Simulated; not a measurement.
# Sc2ZnS4: further runs on the relaxed cell, part 3 of 3

This session takes Sc2ZnS4 and sets out to relax it again with other functionals.

DFT PBE, scalar-relativistic, plane waves, PAW. The steps go on from the part before. Steps at another level of theory say so in their titles or inputs.

## (4) The cell under LDA

File input.yaml:

```yaml
crystal:
  lattice:
    - [0.0, 5.2701065781, 5.2701065781]
    - [5.2701065781, 0.0, 5.2701065781]
    - [5.2701065781, 5.2701065781, 0.0]
  atoms:
    - { symbol: Sc, position: [0.625, 0.125, 0.125] }
    - { symbol: Sc, position: [0.125, 0.625, 0.125] }
    - { symbol: Sc, position: [0.125, 0.125, 0.625] }
    - { symbol: Sc, position: [0.125, 0.125, 0.125] }
    - { symbol: Zn, position: [0.75, 0.75, 0.75] }
    - { symbol: Zn, position: [0.5, 0.5, 0.5] }
    - { symbol: S, position: [0.3599705882, 0.8800098039, 0.8800098039] }
    - { symbol: S, position: [0.8800098039, 0.3599705882, 0.8800098039] }
    - { symbol: S, position: [0.8800098039, 0.8800098039, 0.3599705882] }
    - { symbol: S, position: [0.8800098039, 0.8800098039, 0.8800098039] }
    - { symbol: S, position: [0.8900294118, 0.3699901961, 0.3699901961] }
    - { symbol: S, position: [0.3699901961, 0.8900294118, 0.3699901961] }
    - { symbol: S, position: [0.3699901961, 0.3699901961, 0.8900294118] }
    - { symbol: S, position: [0.3699901961, 0.3699901961, 0.3699901961] }
basis:
  ecutwfc: 420
kpoints:
  mp_grid: { grid: [6, 6, 6] }
hamiltonian:
  xc: lda
scf:
  occupations: { method: gaussian, width: 0.02 }
output:
  forces: true
  stress: true
  eigenvalues: true
relax:
  adjacent_minimum: "off"
  f_tol: 0.005
  max_steps: 50
  cell: { stress_tol: 0.05 }
```

The run is started by

```console
$ dft run input.yaml --threads 4 --pin off --max-ram 10240MiB --backend cpu --events-out ev --progress --plain --runs-dir out
```

What it wrote:

```text
Warning: RAYON_NUM_THREADS=4 ignored (pool sized by the plan → 4); use --threads N
[... 5 set-up lines as earlier in the session ...]
Functional definition: SPW92
  exchange = slater_x
  correlation = pw_c
Crystal: 14 atoms, lattice volume = 292.744 Å³
Basis set: ecut = 420 eV, 5769 PW (Γ)
Bands: 72, of which v1, the nominal top of the filled ones, is band 58 counted from 1 (57 counted from 0)
[... 2 set-up lines as earlier in the session ...]
k-points: 16 of 216
[... 12 set-up lines as earlier in the session ...]
Functional: x = slater, c = lda
SCF iter   1: F=—  HF=-21827.659889 eV  |F-HF|=—  |Δ(HF+E_count)|=         —  Δρ=6.77e-3  dr2=1.67e-1  ethr=1.77e-3  ⟨swp⟩=6.2  Hψ=4577  notcnv=0  defer=9
preconditioner: auto → Resta (q_TF=auto, 2.338 Å⁻¹)  ε∞=7.5  [insulator: Δε(μ)=0.278 eV  Ē_g=7.781 eV  σ=0.020 eV  W_gap=1.00  n_scr=58 (ndim 8)  ℏωp=19.9 eV  f_vac=0.019  D(μ)=0.00/eV (n_scr^D=0)  ε∞_Penn≈7.5]
SCF iter   2: F=—  HF=-21827.623640 eV  |F-HF|=—  |Δ(HF+E_count)|=   3.62e-2  Δρ=3.23e-3  dr2=2.68e-2  ethr=1.44e-4  ⟨swp⟩=3.0  Hψ=2014  notcnv=0  defer=122
SCF iter   3: F=—  HF=-21827.617417 eV  |F-HF|=—  |Δ(HF+E_count)|=   6.22e-3  Δρ=1.57e-3  dr2=5.43e-3  ethr=2.31e-5  ⟨swp⟩=2.0  Hψ=1676  notcnv=0  defer=122
SCF iter   4: F=—  HF=-21827.616237 eV  |F-HF|=—  |Δ(HF+E_count)|=   1.18e-3  Δρ=5.75e-4  dr2=6.68e-4  ethr=4.68e-6  ⟨swp⟩=2.0  Hψ=1522  notcnv=0  defer=122
SCF iter   5: F=—  HF=-21827.615957 eV  |F-HF|=—  |Δ(HF+E_count)|=   2.80e-4  Δρ=1.80e-4  dr2=9.32e-5  ethr=5.76e-7  ⟨swp⟩=2.0  Hψ=1542  notcnv=0  defer=122
SCF iter   6: F=—  HF=-21827.615897 eV  |F-HF|=—  |Δ(HF+E_count)|=   5.98e-5  Δρ=4.37e-5  dr2=8.61e-6  ethr=8.04e-8  ⟨swp⟩=2.1  Hψ=2196  notcnv=0  defer=120
SCF iter   7: F=—  HF=-21827.615901 eV  |F-HF|=—  |Δ(HF+E_count)|=   3.43e-6  Δρ=7.76e-6  dr2=2.23e-7  ethr=7.43e-9  ⟨swp⟩=2.0  Hψ=1357  notcnv=0  defer=120
SCF iter   8: F=-21827.615901 eV  HF=-21827.615901 eV  |F-HF|=1.96e-9  |Δ(HF+E_count)|=   1.00e-7  Δρ=2.07e-6  dr2=1.55e-8  ethr=8.62e-11  ⟨swp⟩=10.8  Hψ=4800  notcnv=0
SCF 1 converged in 8 iterations: F = -21827.615901 eV  dr2 = 1.55e-8
relax step   1: F+E_penalty+E_count = -21827.61590088 eV  Δ(F+E_penalty+E_count) = +0.000e0 eV  max|allowed force component| = 2.620e-2 eV/Å  Δτ_max = 0.0000 Å  P = -5.590 GPa  Ω = 292.744 Å³  (8 SCF iters, dr2 threshold 1.00e-7 eV, accepted)
Crystal: 14 atoms, lattice volume = 270.731 Å³
Basis set: ecut = 420 eV, 5209 PW (Γ)
[... 2 set-up lines as earlier in the session ...]
iter 1 solved again at ethr=4.57e-4 eV; its pass at ethr=3.10e-3 eV (dr2=5.30e-1 eV) is discarded
SCF iter   1: F=—  HF=-21828.039838 eV  |F-HF|=—  |Δ(HF+E_count)|=         —  Δρ=7.01e-3  dr2=5.35e-1  ethr=4.57e-4  ⟨swp⟩=3.0  Hψ=4879  notcnv=0
preconditioner: auto → Resta (q_TF=auto, 2.369 Å⁻¹)  ε∞=7.7  [insulator: Δε(μ)=0.187 eV  Ē_g=8.011 eV  σ=0.020 eV  W_gap=1.00  n_scr=58 (ndim 8)  ℏωp=20.7 eV  f_vac=0.008  D(μ)=0.00/eV (n_scr^D=0)  ε∞_Penn≈7.7]
SCF iter   2: F=—  HF=-21827.943698 eV  |F-HF|=—  |Δ(HF+E_count)|=   9.61e-2  Δρ=2.50e-3  dr2=5.87e-2  ethr=4.57e-4  ⟨swp⟩=3.4  Hψ=1887  notcnv=0  defer=14
SCF iter   3: F=—  HF=-21827.929147 eV  |F-HF|=—  |Δ(HF+E_count)|=   1.46e-2  Δρ=1.31e-3  dr2=1.07e-2  ethr=5.06e-5  ⟨swp⟩=2.2  Hψ=1942  notcnv=0  defer=121
SCF iter   4: F=—  HF=-21827.927079 eV  |F-HF|=—  |Δ(HF+E_count)|=   2.07e-3  Δρ=7.87e-4  dr2=1.84e-3  ethr=9.25e-6  ⟨swp⟩=2.1  Hψ=1674  notcnv=0  defer=121
SCF iter   5: F=—  HF=-21827.926486 eV  |F-HF|=—  |Δ(HF+E_count)|=   5.93e-4  Δρ=3.22e-4  dr2=3.81e-4  ethr=1.59e-6  ⟨swp⟩=2.0  Hψ=1448  notcnv=0  defer=121
SCF iter   6: F=—  HF=-21827.926397 eV  |F-HF|=—  |Δ(HF+E_count)|=   8.86e-5  Δρ=6.57e-5  dr2=1.49e-5  ethr=3.29e-7  ⟨swp⟩=2.8  Hψ=1805  notcnv=0  defer=121
SCF iter   7: F=-21827.926405 eV  HF=-21827.926405 eV  |F-HF|=4.92e-8  |Δ(HF+E_count)|=   7.86e-6  Δρ=2.17e-5  dr2=1.08e-6  ethr=1.21e-9  ⟨swp⟩=9.8  Hψ=5876  notcnv=0
SCF 2 converged in 7 iterations: F = -21827.926405 eV  dr2 = 1.08e-6
relax step   2: F+E_penalty+E_count = -21827.92640484 eV  Δ(F+E_penalty+E_count) = -3.105e-1 eV  max|allowed force component| = 3.034e-1 eV/Å  Δτ_max = 0.0153 Å  P = +1.172 GPa  Ω = 270.731 Å³  energy of the carried Pulay correction = +2.423e-3 eV  (7 SCF iters, dr2 threshold 1.40e-6 eV, accepted)
Crystal: 14 atoms, lattice volume = 271.912 Å³
iter 1 solved again at ethr=3.47e-5 eV; its pass at ethr=3.10e-3 eV (dr2=4.03e-2 eV) is discarded
SCF iter   1: F=—  HF=-21828.002335 eV  |F-HF|=—  |Δ(HF+E_count)|=         —  Δρ=2.66e-3  dr2=4.22e-2  ethr=3.47e-5  ⟨swp⟩=4.1  Hψ=4155  notcnv=0  defer=1
preconditioner: auto → Resta (q_TF=auto, 2.367 Å⁻¹)  ε∞=7.3  [insulator: Δε(μ)=0.257 eV  Ē_g=8.207 eV  σ=0.020 eV  W_gap=1.00  n_scr=58 (ndim 8)  ℏωp=20.6 eV  f_vac=0.010  D(μ)=0.00/eV (n_scr^D=0)  ε∞_Penn≈7.3]
SCF iter   2: F=—  HF=-21827.994785 eV  |F-HF|=—  |Δ(HF+E_count)|=   7.55e-3  Δρ=9.69e-4  dr2=3.57e-3  ethr=3.47e-5  ⟨swp⟩=3.6  Hψ=1861  notcnv=0  defer=2
SCF iter   3: F=—  HF=-21827.993969 eV  |F-HF|=—  |Δ(HF+E_count)|=   8.16e-4  Δρ=4.53e-4  dr2=5.39e-4  ethr=3.08e-6  ⟨swp⟩=2.1  Hψ=1633  notcnv=0  defer=2
SCF iter   4: F=—  HF=-21827.993793 eV  |F-HF|=—  |Δ(HF+E_count)|=   1.76e-4  Δρ=2.24e-4  dr2=8.46e-5  ethr=4.65e-7  ⟨swp⟩=2.0  Hψ=1591  notcnv=0  defer=2
SCF iter   5: F=—  HF=-21827.993757 eV  |F-HF|=—  |Δ(HF+E_count)|=   3.61e-5  Δρ=6.38e-5  dr2=1.30e-5  ethr=7.29e-8  ⟨swp⟩=2.0  Hψ=1668  notcnv=0  defer=2
SCF iter   6: F=-21827.993756 eV  HF=-21827.993756 eV  |F-HF|=2.41e-7  |Δ(HF+E_count)|=   1.48e-6  Δρ=1.61e-5  dr2=7.09e-7  ethr=1.21e-9  ⟨swp⟩=7.1  Hψ=5428  notcnv=0
SCF 3 converged in 6 iterations: F = -21827.993756 eV  dr2 = 7.09e-7
relax step   3: F+E_penalty+E_count = -21827.99375563 eV  Δ(F+E_penalty+E_count) = -6.735e-2 eV  max|allowed force component| = 5.592e-2 eV/Å  Δτ_max = 0.0376 Å  P = +0.018 GPa  Ω = 271.912 Å³  energy of the carried Pulay correction = +2.288e-3 eV  (6 SCF iters, dr2 threshold 1.40e-6 eV, accepted)
Crystal: 14 atoms, lattice volume = 272.393 Å³
iter 1 solved again at ethr=2.77e-7 eV; its pass at ethr=3.10e-3 eV (dr2=3.21e-4 eV) is discarded
SCF iter   1: F=—  HF=-21827.996230 eV  |F-HF|=—  |Δ(HF+E_count)|=         —  Δρ=4.27e-4  dr2=3.76e-4  ethr=2.77e-7  ⟨swp⟩=3.6  Hψ=4510  notcnv=0  defer=2
preconditioner: auto → Resta (q_TF=auto, 2.366 Å⁻¹)  ε∞=7.4  [insulator: Δε(μ)=0.228 eV  Ē_g=8.160 eV  σ=0.020 eV  W_gap=1.00  n_scr=58 (ndim 8)  ℏωp=20.6 eV  f_vac=0.011  D(μ)=0.00/eV (n_scr^D=0)  ε∞_Penn≈7.4]
SCF iter   2: F=—  HF=-21827.996162 eV  |F-HF|=—  |Δ(HF+E_count)|=   6.82e-5  Δρ=1.51e-4  dr2=4.13e-5  ethr=2.77e-7  ⟨swp⟩=2.0  Hψ=1637  notcnv=0
SCF iter   3: F=—  HF=-21827.996065 eV  |F-HF|=—  |Δ(HF+E_count)|=   9.69e-5  Δρ=1.10e-4  dr2=1.94e-5  ethr=3.56e-8  ⟨swp⟩=2.0  Hψ=1657  notcnv=0
SCF iter   4: F=—  HF=-21827.996059 eV  |F-HF|=—  |Δ(HF+E_count)|=   5.26e-6  Δρ=2.84e-5  dr2=1.95e-6  ethr=1.67e-8  ⟨swp⟩=2.1  Hψ=1581  notcnv=0
SCF iter   5: F=—  HF=-21827.996059 eV  |F-HF|=—  |Δ(HF+E_count)|=   1.44e-7  Δρ=1.16e-5  dr2=4.61e-7  ethr=1.68e-9  ⟨swp⟩=2.0  Hψ=1312  notcnv=0
SCF iter   6: F=-21827.996059 eV  HF=-21827.996059 eV  |F-HF|=5.98e-9  |Δ(HF+E_count)|=   1.51e-8  Δρ=2.07e-6  dr2=1.78e-8  ethr=1.68e-10  ⟨swp⟩=7.6  Hψ=4392  notcnv=0
SCF 4 converged in 6 iterations: F = -21827.996059 eV  dr2 = 1.78e-8
relax step   4: F+E_penalty+E_count = -21827.99605923 eV  Δ(F+E_penalty+E_count) = -2.304e-3 eV  max|allowed force component| = 1.748e-3 eV/Å  Δτ_max = 0.0065 Å  P = -0.036 GPa  Ω = 272.393 Å³  energy of the carried Pulay correction = +2.234e-3 eV  (6 SCF iters, dr2 threshold 1.95e-7 eV, accepted)
[... 1 set-up line as earlier in the session ...]
iter 1 solved again at ethr=3.40e-8 eV; its pass at ethr=3.10e-3 eV (dr2=3.94e-5 eV) is discarded
SCF iter   1: F=—  HF=-21827.994082 eV  |F-HF|=—  |Δ(HF+E_count)|=         —  Δρ=5.56e-5  dr2=1.41e-6  ethr=3.40e-8  ⟨swp⟩=3.5  Hψ=7720  notcnv=0
preconditioner: auto → Resta (q_TF=auto, 2.366 Å⁻¹)  ε∞=7.4  [insulator: Δε(μ)=0.232 eV  Ē_g=8.161 eV  σ=0.020 eV  W_gap=1.00  n_scr=58 (ndim 8)  ℏωp=20.6 eV  f_vac=0.011  D(μ)=0.00/eV (n_scr^D=0)  ε∞_Penn≈7.4]
SCF iter   2: F=—  HF=-21827.993926 eV  |F-HF|=—  |Δ(HF+E_count)|=   1.56e-4  Δρ=5.12e-5  dr2=3.08e-6  ethr=1.22e-9  ⟨swp⟩=2.0  Hψ=1728  notcnv=0
SCF iter   3: F=—  HF=-21827.993926 eV  |F-HF|=—  |Δ(HF+E_count)|=   1.63e-7  Δρ=1.26e-5  dr2=8.36e-8  ethr=1.22e-9  ⟨swp⟩=2.1  Hψ=1654  notcnv=0
SCF iter   4: F=—  HF=-21827.993926 eV  |F-HF|=—  |Δ(HF+E_count)|=   2.19e-7  Δρ=1.85e-6  dr2=4.08e-9  ethr=7.21e-11  ⟨swp⟩=2.0  Hψ=1770  notcnv=0
SCF iter   5: F=—  HF=-21827.993926 eV  |F-HF|=—  |Δ(HF+E_count)|=   1.60e-8  Δρ=7.98e-7  dr2=2.37e-9  ethr=3.52e-12  ⟨swp⟩=2.0  Hψ=1822  notcnv=0
SCF iter   6: F=—  HF=-21827.993926 eV  |F-HF|=—  |Δ(HF+E_count)|=  1.31e-10  Δρ=3.08e-7  dr2=1.52e-10  ethr=2.04e-12  ⟨swp⟩=3.0  Hψ=2199  notcnv=0
SCF iter   7: F=-21827.993926 eV  HF=-21827.993926 eV  |F-HF|=1.46e-11  |Δ(HF+E_count)|=  6.55e-11  Δρ=5.92e-8  dr2=1.89e-11  ethr=1.00e-12  ⟨swp⟩=3.5  Hψ=3064  notcnv=0
SCF 5 converged in 7 iterations: F = -21827.993926 eV  dr2 = 1.89e-11
relax step   5: F+E_penalty+E_count = -21827.99392589 eV  Δ(F+E_penalty+E_count) = +2.133e-3 eV  max|allowed force component| = 1.503e-3 eV/Å  Δτ_max = 0.0000 Å  P = -0.038 GPa  Ω = 272.393 Å³  stress off target by 3.78e-2 GPa  SCF on the basis re-selected at this cell (its energy is not comparable with the rows above)  (7 SCF iters)
basis re-selected at this cell: Δ(F+E_penalty+E_count) = +2.133e-3 eV, ΔP = -0.001 GPa vs the last step (what re-selecting the basis moved, of the pressure what is left beyond the Pulay correction that the steps carried, after the strain that the cell walked since its last selection, with what the two solves' SCF thresholds leave and, on support functions, any second-order correction that the steps lacked; it is no measure of the basis error at this ecutwfc). This SCF's stress stands 3.78e-2 GPa from its target on what of the cell is left free (relax.cell.stress_tol is 5.00e-2 GPa) and its largest allowed force component is 1.50e-3 eV/Å (relax.f_tol is 5.00e-3 eV/Å): within both
SCF converged after 7 iterations
Free energy (F): -21827.993926 eV
Harris-Foulkes:  -21827.993926 eV  (|F-HF|=1.46e-11)
Internal energy: -21827.993926 eV  (E = F + TS)
E sigma→0 (E₀):  -21827.993926 eV
Fermi energy:    7.225351 eV
--- Per-component energies (eV) ---
  E_band       = -660.812863
  E_kinetic    = 2182.272370
  E_local      = -8453.702455  (includes V_loc(G=0)·N_el)
  E_nonlocal   = 1803.703158
  E_hartree    = 3224.539368
  E_xc         = -1465.423137
  E_vxc        = -1338.526139  (∫ρ·V_xc dr)
  E_paw        = -11700.114656  (= ΣΔE_a)
  E_vpaw       = -1303.638052  (= ΣTr[D̂ρ^β])
  E_aug_tail   = -0.000682  (compensation charges beyond the density's cutoff)
  E_ewald      = -7424.827445
  E_core_change = 5.559554  (= ΣΔE_core)
  E_smearing   = -0.000000  (= −TS)
  E_closure    = 0.000000  (closes the sum)
  Σ components = -21827.993926   (vs F -21827.993926, Δ=0.00e0)
--- Forces (eV/Å), atoms counted from 1 ---
  atom   1  Sc    -0.00000000     0.00000000     0.00000000
  atom   2  Sc    -0.00000000     0.00000000    -0.00000000
  atom   3  Sc    -0.00000000     0.00000000     0.00000000
  atom   4  Sc    -0.00000000     0.00000000     0.00000000
  atom   5  Zn     0.00000000    -0.00000000    -0.00000000
  atom   6  Zn    -0.00000000     0.00000000     0.00000000
  atom   7  S     -0.00150294     0.00150294     0.00150294
  atom   8  S      0.00150294    -0.00150294     0.00150294
  atom   9  S      0.00150294     0.00150294    -0.00150294
  atom  10  S     -0.00150294    -0.00150294    -0.00150294
  atom  11  S      0.00150294    -0.00150294    -0.00150294
  atom  12  S     -0.00150294     0.00150294    -0.00150294
  atom  13  S     -0.00150294    -0.00150294     0.00150294
  atom  14  S      0.00150294     0.00150294     0.00150294
  max |Σ_I F_I| component: 2.86e-17 eV/Å
--- Stress (GPa, compression-positive) ---
       -0.037770      -0.000000      -0.000000
       -0.000000      -0.037770      -0.000000
       -0.000000      -0.000000      -0.037770
  P = ⅓ Tr σ = -0.0378 GPa (-0.378 kbar)
--- Band table (eV; the first three rows and the last of 16) ---
  k-point 0: bands = ["-41.3136", "-41.3008", "-41.3008", "-41.3008", "-20.4264", "-20.3088", "-20.3088", "-20.3088", "-20.2322", "-20.2322", "-20.2121", "-20.2121", "-20.2121", "-20.1833", "-20.1833", "-20.1833", "-5.9209", "-4.6989", "-4.5839", "-4.5839", "-4.5839", "-4.5187", "-4.5187", "-4.5187", "0.5062", "0.5062", "0.5062", "0.5648", "0.5648", "0.5849", "0.5849", "0.5849", "0.6368", "0.6368", "1.0178", "1.7801", "2.4862", "2.4862", "2.4862", "3.8105", "3.8105", "5.0402", "5.0402", "5.0402", "5.0599", "5.0599", "5.2662", "5.2662", "5.2662", "5.3364", "5.3364", "5.3364", "5.8781", "5.8781", "5.8781", "7.1085", "7.1085", "7.1085", "7.3403", "8.3476", "8.3476", "9.3319", "9.3319", "9.3319", "10.1042", "10.5876", "10.5876", "10.5876", "10.6906", "10.6906", "10.6906", "11.6614"]
  k-point 1: bands = ["-41.3130", "-41.3014", "-41.3008", "-41.3008", "-20.4192", "-20.3096", "-20.3059", "-20.3059", "-20.2312", "-20.2312", "-20.2189", "-20.2126", "-20.2126", "-20.1867", "-20.1867", "-20.1833", "-5.8486", "-4.7433", "-4.6620", "-4.5942", "-4.5942", "-4.5159", "-4.5104", "-4.5104", "0.4967", "0.5061", "0.5083", "0.5083", "0.5666", "0.5666", "0.5770", "0.5770", "0.6347", "0.6347", "1.2278", "1.8465", "2.6124", "2.6124", "2.7200", "3.8075", "3.8075", "4.6418", "4.8364", "4.8364", "5.0564", "5.0564", "5.1217", "5.2463", "5.3088", "5.3088", "5.3419", "5.3419", "5.7980", "5.7980", "5.9967", "6.5777", "7.0025", "7.0025", "7.6942", "8.5514", "8.5514", "9.4152", "9.4152", "9.4468", "9.9680", "10.4636", "10.4636", "10.5844", "10.6663", "10.6663", "10.9848", "11.6118"]
  k-point 2: bands = ["-41.3114", "-41.3030", "-41.3008", "-41.3008", "-20.4026", "-20.3120", "-20.2996", "-20.2996", "-20.2338", "-20.2280", "-20.2280", "-20.2149", "-20.2149", "-20.1940", "-20.1940", "-20.1833", "-5.6440", "-4.9758", "-4.7523", "-4.6103", "-4.6103", "-4.4980", "-4.4980", "-4.4886", "0.4173", "0.4869", "0.5152", "0.5152", "0.5504", "0.5504", "0.5814", "0.5814", "0.6291", "0.6291", "1.6387", "1.9911", "2.9585", "2.9585", "3.3543", "3.7440", "3.7440", "3.9429", "4.5014", "4.5014", "4.8101", "5.0160", "5.0160", "5.0611", "5.0611", "5.1216", "5.4575", "5.4575", "5.5586", "5.8867", "5.8867", "6.1805", "6.7738", "6.7738", "8.3116", "8.9143", "8.9143", "9.4408", "9.5908", "9.5908", "9.7330", "10.1694", "10.1694", "10.5763", "10.6491", "10.6491", "11.3926", "11.5524"]
  k-point 15: bands = ["-41.3072", "-41.3072", "-41.3008", "-41.3008", "-20.3558", "-20.3558", "-20.2836", "-20.2836", "-20.2386", "-20.2386", "-20.2235", "-20.2235", "-20.2066", "-20.2066", "-20.1951", "-20.1951", "-5.1439", "-5.1439", "-4.9449", "-4.9449", "-4.5538", "-4.5538", "-4.4552", "-4.4552", "0.4036", "0.4036", "0.5186", "0.5186", "0.5444", "0.5444", "0.6062", "0.6062", "0.6094", "0.6094", "2.2785", "2.2785", "3.2014", "3.2014", "3.8218", "3.8218", "4.1115", "4.1115", "4.2484", "4.2484", "4.4182", "4.4182", "4.8796", "4.8796", "5.0265", "5.0265", "5.2188", "5.2188", "5.5392", "5.5392", "5.8707", "5.8707", "6.1112", "6.1112", "8.9346", "8.9346", "9.5381", "9.5381", "9.9623", "9.9623", "10.1725", "10.1725", "10.4777", "10.4777", "10.5546", "10.5546", "10.8354", "10.8354"]
--- Relaxed structure (4 steps of the walk, 4 accepted, 1 SCFs on fresh bases) ---
  F+E_penalty+E_count = -21827.99392589 eV   max|allowed force component| = 1.503e-3 eV/Å   (the final SCF, on the basis selected at the relaxed cell)
  cell:  # Å, volume = 272.3934 Å³
    - [2.0572564582815947e-33, 5.145041255055229, 5.145041255055229]
    - [5.145041255055229, -6.369215041119491e-35, 5.145041255055229]
    - [5.145041255055229, 5.145041255055229, -1.9871950928292805e-33]
  atoms:
    - { symbol: Sc, position: [0.6249999999999999, 0.125, 0.125] }
    - { symbol: Sc, position: [0.125, 0.6249999999999999, 0.125] }
    - { symbol: Sc, position: [0.125, 0.125, 0.6249999999999999] }
    - { symbol: Sc, position: [0.125, 0.125, 0.125] }
    - { symbol: Zn, position: [0.7499999999999999, 0.7499999999999999, 0.7499999999999999] }
    - { symbol: Zn, position: [0.5, 0.5, 0.5] }
    - { symbol: S, position: [0.362557060825313, 0.8791476463915622, 0.8791476463915622] }
    - { symbol: S, position: [0.8791476463915622, 0.362557060825313, 0.8791476463915622] }
    - { symbol: S, position: [0.8791476463915622, 0.8791476463915622, 0.362557060825313] }
    - { symbol: S, position: [0.8791476463915622, 0.8791476463915622, 0.8791476463915622] }
    - { symbol: S, position: [0.8874429391746869, 0.3708523536084377, 0.3708523536084377] }
    - { symbol: S, position: [0.3708523536084377, 0.8874429391746869, 0.3708523536084377] }
    - { symbol: S, position: [0.3708523536084377, 0.3708523536084377, 0.8874429391746869] }
    - { symbol: S, position: [0.3708523536084377, 0.3708523536084377, 0.3708523536084377] }
```

Wall time 44 s (4 threads of Arm Neoverse V1, shared host); peak memory 0.95 GiB.

Relaxation path:

```csv
step,energy from step 1 (eV/cell),largest force component (eV/Å),pressure (GPa),volume (Å³)
1,0.0000,0.0262,-5.59,292.74
2,-0.3105,0.3034,1.17,270.73
3,-0.3779,0.0559,0.02,271.91
4,-0.3802,0.0017,-0.04,272.39
5,-0.3780,0.0015,-0.04,272.39
```

Step 1 is the start. Step 5 repeats the geometry before it on a plane-wave basis chosen anew for that cell, so its energy need not be comparable with the rows above.

|  | before | after | change |
| --- | --- | --- | --- |
| a (Å) | 7.453 | 7.276 | -2.4 % |
| b (Å) | 7.453 | 7.276 | -2.4 % |
| c (Å) | 7.453 | 7.276 | -2.4 % |
| volume (Å³/atom) | 20.91 | 19.46 | -7.0 % |
| shortest distance (Å) | 2.373 | 2.302 | -3.0 % |
| space group (0.01 Å) | Fd-3m | Fd-3m | same |

The run keeps the 48 symmetry operations of the start, so it could not have lowered the symmetry.

## (5) One structure, several functionals

Lengths are those of the vectors of the cell that was run.

```
functional  a (Å)  b (Å)  c (Å)  volume (Å³/atom)  against the listed cell  gap on the mesh (eV)
       PBE  7.453  7.453  7.453             20.91                   +1.1 %                  0.57
    PBEsol  7.350  7.350  7.350             20.06                   -3.0 %                  0.39
PBE+D3(BJ)  7.363  7.363  7.363             20.16                   -2.5 %                  0.50
       LDA  7.276  7.276  7.276             19.46                   -5.9 %                  0.23
```

## (6) Reading

The summary covers parts 1 to 3.

The volumes rise in the order LDA, PBEsol, PBE+D3(BJ), PBE, over 7.5 %.
